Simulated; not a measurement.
A relaxation computed with an electronic-structure code, from input to last step.

```yaml
crystal:
  lattice:
    - [-1.8354284758, 1.8354284758, 4.070863588]
    - [1.8354284758, -1.8354284758, 4.070863588]
    - [1.8354284758, 1.8354284758, -4.070863588]
  atoms:
    - { symbol: Ta, position: [0.5, 0.5, 0.0] }
    - { symbol: Al, position: [0.0, 0.0, 0.0] }
    - { symbol: Al, position: [0.75, 0.25, 0.5] }
    - { symbol: Al, position: [0.25, 0.75, 0.5] }
basis:
  ecutwfc: 420
kpoints:
  mp_grid: { grid: [16, 16, 16] }
hamiltonian:
  xc: pbesol
scf:
  occupations: { method: gaussian, width: 0.1 }
output:
  forces: true
  stress: true
  eigenvalues: true
relax:
  adjacent_minimum: "off"
  f_tol: 0.01
  max_steps: 30
  cell: { stress_tol: 0.1, fix: [volume] }
```

```bash
dft run input.yaml --threads 1 --pin off --max-ram 2560MiB --backend cpu --events-out ev --progress --plain --runs-dir out
```

All numbers below come from DFT PBEsol, scalar-relativistic, plane waves, PAW.

The volume is held at 0.88 times that of the relaxed cell.

Of 4 frames 3 are shown, positions in Å and forces in eV/Å; the SCF threshold varies from step to step. Steps run on the plane waves of an earlier cell, with a Pulay correction in the pressure. The basis is chosen afresh for the last frame, the zero of the energies, and at times for earlier ones too; energy and pressure step there, also at an unchanged geometry.

```xyz
4
Lattice="-1.8354 1.8354 4.0709 1.8354 -1.8354 4.0709 1.8354 1.8354 -4.0709" Properties=species:S:1:pos:R:3:forces:R:3 pbc="T T T" step=1 free_energy_over_end_meV_per_atom=0.01 pressure_GPa=22.85
Ta    0.0000    0.0000    4.0709    0.0000    0.0000    0.0000
Al    0.0000    0.0000    0.0000    0.0000    0.0000    0.0000
Al    0.0000    1.8354    2.0354    0.0000    0.0000    0.0000
Al    1.8354    0.0000    2.0354    0.0000    0.0000    0.0000
4
Lattice="-1.8364 1.8364 4.0666 1.8364 -1.8364 4.0666 1.8364 1.8364 -4.0666" Properties=species:S:1:pos:R:3:forces:R:3 pbc="T T T" step=2 free_energy_over_end_meV_per_atom=0.00 pressure_GPa=22.85
Ta    0.0000    0.0000    4.0666    0.0000    0.0000    0.0000
Al    0.0000    0.0000    0.0000    0.0000    0.0000    0.0000
Al    0.0000    1.8364    2.0333    0.0000    0.0000    0.0000
Al    1.8364    0.0000    2.0333    0.0000    0.0000    0.0000
4
Lattice="-1.8361 1.8361 4.0681 1.8361 -1.8361 4.0681 1.8361 1.8361 -4.0681" Properties=species:S:1:pos:R:3:forces:R:3 pbc="T T T" step=4 free_energy_over_end_meV_per_atom=0.00 pressure_GPa=22.85
Ta    0.0000    0.0000    4.0681    0.0000    0.0000    0.0000
Al    0.0000    0.0000    0.0000    0.0000    0.0000    0.0000
Al    0.0000    1.8361    2.0340    0.0000    0.0000    0.0000
Al    1.8361    0.0000    2.0340    0.0000    0.0000    0.0000
```

The run took 77 s on 1 thread of Arm Neoverse V1, with other jobs on the host, peak memory 0.53 GiB.

Spin–orbit coupling is left out, which can shift energies with elements as heavy as these.